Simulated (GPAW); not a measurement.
The system is TaS2.

```
CELL_PARAMETERS angstrom
3.35000 0.00000 0.00000
-1.67500 2.90119 0.00000
0.00000 0.00000 5.86000
ATOMIC_POSITIONS crystal
Ta 0.00000 0.00000 0.00000
S 0.66667 0.33333 0.75000
S 0.33333 0.66667 0.25000
```

- Program: GPAW 26.7.0
- Task: relaxation of cell and atoms
- Functional: PBE
- Dispersion: D3(BJ)
- Potentials or basis: GPAW PAW data sets (gpaw-data 1.2.1)
- Cutoff: 600 eV
- Basis: pw
- k mesh: 9 × 9 × 5
- Occupations: fermi-dirac, width 0.05 eV
- Spin: no spin polarisation

At the start: pressure 5.8 GPa; volume 18.98 Å³/atom.

Q: Where does the relaxation end?

A: Over 36 steps the energy falls by 33.9 meV/atom and the volume is 18.49 Å³/atom (-2.6 %); space group P-3m1 (No. 164, to 0.05 Å).

The path:
```
step  energy change (eV)  largest force (eV/Å)  pressure (GPa)  volume (Å³)
   1              0.0000                1.2981            5.80        56.95
   2             -0.0427                0.9370            3.52        57.35
   3             -0.0817                0.3492           -0.06        57.98
   4             -0.0792                0.2585           -3.53        58.55
   5             -0.0809                0.2325           -3.35        58.49
   6             -0.0838                0.1821           -2.99        58.36
   7             -0.0872                0.1108           -2.47        58.19
   8             -0.0904                0.0237           -1.83        57.97
   9             -0.0925                0.0716           -1.11        57.72
  10             -0.0934                0.1626           -0.39        57.45
  11             -0.0934                0.2328            0.23        57.19
  12             -0.0935                0.2299            0.21        57.19
  13             -0.0937                0.2242            0.18        57.20
  14             -0.0939                0.2159            0.14        57.20
  15             -0.0941                0.2050            0.08        57.20
  16             -0.0944                0.1918            0.01        57.21
  17             -0.0947                0.1765           -0.07        57.21
  18             -0.0951                0.1596           -0.16        57.21
  19             -0.0954                0.1394           -0.26        57.21
  20             -0.0958                0.1159           -0.38        57.21
  21             -0.0962                0.0898           -0.50        57.20
  22             -0.0966                0.0621           -0.63        57.18
  23             -0.0969                0.0352           -0.74        57.15
  24             -0.0972                0.0118           -0.81        57.10
  25             -0.0976                0.0053           -0.82        57.02
  26             -0.0981                0.0133           -0.77        56.91
  27             -0.0986                0.0102           -0.63        56.78
  28             -0.0992                0.0048           -0.41        56.61
  29             -0.0997                0.0292           -0.11        56.41
  30             -0.1000                0.0530            0.18        56.20
  31             -0.1003                0.0625            0.37        56.01
  32             -0.1007                0.0495            0.39        55.86
  33             -0.1012                0.0130            0.23        55.75
  34             -0.1016                0.0338           -0.05        55.68
  35             -0.1017                0.0566           -0.21        55.59
  36             -0.1017                0.0366           -0.11        55.47
```

Final structure:
```xyz
3
Lattice="3.3304 0.0000 0.0000 -1.6652 2.8842 0.0000 0.0000 0.0000 5.7750" Properties=species:S:1:pos:R:3 pbc="T T T"
Ta    0.0000    0.0000    0.0000
S     1.6652    0.9614    4.2267
S     0.0000    1.9228    1.5483
```

Caveat: the real-space grid changes only in steps as the cell moves.

Run time: the PBE+D3(BJ) cell relaxation behind this (3 atoms in its input) took 16 min on one thread of Arm Neoverse V2. The host was shared with other jobs, which can slow a run.
